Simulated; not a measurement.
Runs of the program on SiO2. It takes space group P6_422 (No. 181, hexagonal). Conventional cell: a = 5.061 Å, b = 5.061 Å, c = 5.541 Å, α = 90.00°, β = 90.00°, γ = 120.00°. Si (site symmetry 222) has 4 O at 1.61 Å as nearest neighbours. O (site symmetry 2) has 2 Si at 1.61 Å as nearest neighbours. The cell comes from a database or a generator and needn't be the stable form of this composition.

```tsv
task	level	cell	k mesh	cutoff (eV)	gap on the mesh (eV)	pressure (GPa)	relaxed volume (Å³/atom)	largest force (eV/Å)
relaxation of cell and atoms	r2SCAN	relaxed	6 × 6 × 5	500	(a)	0.0	(b)	-
single point	PBE	as given	4 × 4 × 3	420	5.72	5.0	-	0.25
relaxation of cell and atoms	LDA	relaxed	6 × 6 × 5	420	5.49	0.0	13.50	-
single point	PBE	as given	6 × 6 × 5	300	5.65	4.9	-	0.24
```

Alike in all rows: potentials or basis built-in PAW; no spin polarisation; smearing fermi-dirac 0.05 eV.

Task: Estimate the missing entries.

Result: (a) 6.29; (b) 13.65.

Caveats: odd divisions of the mesh miss points on the zone boundary, where band edges often lie, so the gap on the mesh can be too wide; the plane-wave basis is chosen anew once the cell has moved, so the energies of steps on either side of that aren't comparable (some runs); the PAW data sets come from PBE, with cores solved anew for the run's functional, which leaves a small shift of forces and pressure (some runs); the pressure holds a Pulay correction of +21.6 GPa for the finite cutoff (some runs); the cutoff lies under the one recommended for these potentials (some runs).

A k mesh can miss the band edges.

Wall-clock times with 9 atoms in the input: PBE single point (2 runs), 1.4 to 2 s each; LDA cell relaxation, 22 s; r2SCAN cell relaxation, 24 s. They ran on 4 threads of Arm Neoverse V1. Launch command: `dft run input.yaml --threads 4 --pin off --max-ram 11264MiB --backend cpu --events-out ev --progress --plain --runs-dir out`. The times give a sense of scale, and aren't a controlled comparison. The hosts were shared with other jobs. The program was a development build.
